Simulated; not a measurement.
PNO (I2_12_12_1) from a database of computed structures, relaxed with r2SCAN, was run under altered settings. All numbers are computed, without spin polarisation but where a row says otherwise.

```yaml
crystal:
  lattice:
    - [-2.22285, 2.38607, 3.51222]
    - [2.22285, -2.38607, 3.51222]
    - [2.22285, 2.38607, -3.51222]
  atoms:
    - { symbol: P, position: [0.61094, 0.86094, 0.75000] }
    - { symbol: P, position: [0.88906, 0.63906, 0.25000] }
    - { symbol: N, position: [0.75000, 0.89458, 0.14458] }
    - { symbol: N, position: [0.25000, 0.60542, 0.35542] }
    - { symbol: O, position: [0.87537, 0.75000, 0.62537] }
    - { symbol: O, position: [0.62463, 0.25000, 0.87463] }
```

The base run's other keys:
```yaml
kpoints:
  mp_grid: { grid: [6, 6, 6] }
hamiltonian:
  xc: pbesol
scf:
  occupations: { method: fixed }
  n_extra_bands: 5
```

It takes 7 iterations with 1419 plane waves at 420 eV and 46 k points, and leaves a mean stress of +2.93 GPa. The gap over this mesh is 5.140 eV. It ran on 4 threads of Arm Neoverse N1 (shared host).

Outcomes, with energy and stress as changes against the base:
```csv
setting,outcome,ΔF (meV/atom),Δ mean stress (GPa),gap on the mesh (eV),iterations,wall time
basis.xc_grid: 3,converged,0.0,0.00,5.140,7,4.2 s
scf.n_extra_bands: 24,converged,0.0,0.00,5.140,7,6.2 s
basis.ecutwfc: 200,"converged, warned",+3793,+5.72,4.629,8,1.6 s
scf.eigensolver.kind: dense,cut off,–,–,–,1,66 s
scf.occupations: cold 0.2,converged,0.0,0.00,5.140,7,4.1 s
scf.occupations: methfessel_paxton 0.2,converged,0.0,0.00,5.140,7,4.1 s
scf.mixing.ndim: 1,converged,0.0,0.00,5.140,17,5.8 s
basis.ecutwfc: 350,"converged, warned",+51,-0.10,5.137,7,3.1 s
hamiltonian.dispersion: d3bj,converged,-135,-1.86,5.140,7,4.2 s
basis.ecutwfc: 750,converged,-4.5,0.00,5.140,7,6.5 s
scf.occupations: cold 0.05,converged,0.0,0.00,5.140,7,4.1 s
scf.convergence.dr2_threshold: 1.0,"converged, warned",0.0,0.0,5.140,6,4.2 s
scf.max_iter: 2,not converged,–,–,–,2,3.6 s
```
A dash marks a value that wasn't obtained or can't be compared. «Cut off» means the job's short time limit, which needn't be the setting's fault. Stress is positive in compression. The base took 4.1 s.

- basis.ecutwfc: 200. 489 plane waves in place of 1419. The free energy moves by +3793 meV an atom, the mean stress by +5.72 GPa and the gap on the mesh by -0.511 eV (to 4.629). The basis is too small: these are errors of the cutoff. Warned: cutoff below recommended.
- scf.eigensolver.kind: dense. The run had no result when its short time limit came, after 1 iteration (the base needs 7).
- basis.ecutwfc: 350. 1115 plane waves in place of 1419. The free energy moves by +51 meV an atom, the mean stress by -0.10 GPa and the gap on the mesh by -0.004 eV (to 5.137). The basis is too small: these are errors of the cutoff. Warned: cutoff below recommended.
- hamiltonian.dispersion: d3bj. The free energy moves by -135 meV an atom, the mean stress by -1.86 GPa and the gap on the mesh by 0.000 eV (to 5.140). A pairwise correction adds to energy, forces and stress and leaves the bands alone.
- basis.ecutwfc: 750. 3521 plane waves in place of 1419. The free energy moves by -4.5 meV an atom, the mean stress by 0.00 GPa and the gap on the mesh by 0.000 eV (to 5.140). The base cutoff was converged to that degree.
- scf.convergence.dr2_threshold: 1.0. It converges in 6 iterations against the base's 7. Even so loose a threshold leaves the results unchanged here, which can't be counted on. Warned: force scf threshold loose, stress scf threshold loose.
- scf.max_iter: 2. The calculation stopped without meeting its thresholds. It stopped after 2 iterations; the base needs 7. Nothing that it printed is a property of the solid. Error: did not converge after 2 iterations: dr2 = 6.26e-3 (threshold 1.00e-7), under the density mixer `msr1`, which `scf.mixing.algorithm: auto` chose by the deck's other keys (type `scf.mixing.algorithm: msr1` to keep it) […]

Within 1 meV an atom, 0.1 GPa and 0.005 eV of the base stay: basis.xc_grid: 3; scf.n_extra_bands: 24; scf.occupations: cold 0.2; scf.occupations: methfessel_paxton 0.2; scf.mixing.ndim: 1; scf.occupations: cold 0.05; scf.convergence.dr2_threshold: 1.0.
